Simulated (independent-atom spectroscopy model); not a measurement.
**KCeSiS₄: photoelectron survey**

Material: KCeSiS₄, density 3.176 g/cm³ (from a cell in the Crystallography Open Database). Simulated survey. Each area is atoms × Dirac-Hartree-Slater cross section × dipole angular factor (unpolarised light) × TPP-2M mean free path, with flat transmission and tabulated elemental binding energies, so there are no chemical shifts. The TPP-2M gap parameter is set to 0, which shortens the paths if the solid is an insulator. At this photon energy non-dipole terms are ignored and TPP-2M is extrapolated. Listed are full shells bound by more than 14 eV, with kinetic energy above 150 eV and area above 1 % of the strongest (a doublet is listed only if both partners pass the cuts on binding and kinetic energy, and then whole if its stronger partner passes 1 %); Auger lines and the 2s levels of N, O and F are left out, and shallow levels are bands in real solids.

Input settings:

```yaml
task: "xps"
elements: ["K", "Ce", "Si", "S"]
counts: [1, 1, 1, 4]
density: 3.176   # g/cm^3
photon_energy: 2984.3   # eV
source_analyser_angle: 54.7   # deg
valence_electrons: 38
tpp_gap_parameter: 0.0   # eV
```

Conditions: photon energy 2984.3 eV, 54.7° between source and analyser.

Peaks as binding energy (eV) (assignment, relative intensity): 17.0 (Ce 5p3/2, 2.4), 19.8 (Ce 5p1/2, 1.3), 34.8 (K 3s, 1.2), 37.8 (Ce 5s, 1.4), 99.2 (Si 2p3/2, 1.0), 99.8 (Si 2p1/2, 0.52), 109.0 (Ce 4d, 21.8), 149.7 (Si 2s, 3.5), 162.5 (S 2p3/2, 8.8), 163.6 (S 2p1/2, 4.5), 206.5 (Ce 4p3/2, 15.1), 223.2 (Ce 4p1/2, 7.9), 230.9 (S 2s, 22.0), 291.0 (Ce 4s, 6.9), 294.6 (K 2p3/2, 5.4), 297.3 (K 2p1/2, 2.8), 378.6 (K 2s, 9.2), 883.8 (Ce 3d5/2, 61.0), 902.4 (Ce 3d3/2, 42.9), 1187.0 (Ce 3p3/2, 50.2), 1274.0 (Ce 3p1/2, 24.7), 1436.0 (Ce 3s, 17.0), 1839.0 (Si 1s, 29.7), 2472.0 (S 1s, 100.0).
